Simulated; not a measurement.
Compressing AlGaN$_{2}$

Level of theory: DFT LDA, scalar-relativistic, plane waves, PAW. Run with 420 eV cutoff, 12×12×6 k-mesh, Gaussian smearing of 0.02 eV, no spin polarisation.

The relaxed crystal:

```
Al Ga N
1.0
     3.11940    0.00000    0.00000
    -1.55970    2.70148    0.00000
     0.00000    0.00000    5.05209
Al Ga N
1 1 2
Direct
  0.00000 0.00000 0.99952
  0.66667 0.33333 0.49720
  0.66667 0.33333 0.11284
  0.00000 0.00000 0.62684
```

Cell and atoms are relaxed at each pressure within the symmetry of the start, at zero temperature, so transitions that lower the symmetry aren't seen. The k-mesh given is that at zero pressure and may differ at others. a, b and c are the lengths of the cell vectors above. Gaps are Kohn–Sham gaps over the whole zone.

Pressures computed: -3, 3, 8, 15, 30, 60 GPa.

At which pressure does the cell have a = 3.082, b = 3.082 and c = 4.990 Å?

About 8 GPa, where V/V0 = 0.965 and the gap is 3.35 eV.

Cost: 13 of the runs behind this (inputs of 4 atoms) took 5 to 27 s of wall time each (median 12 s), on one thread of Intel Xeon 6975P-C (Granite Rapids). For example: LDA cell relaxation, 27 s. The hosts were shared with other jobs. The program was a development build.
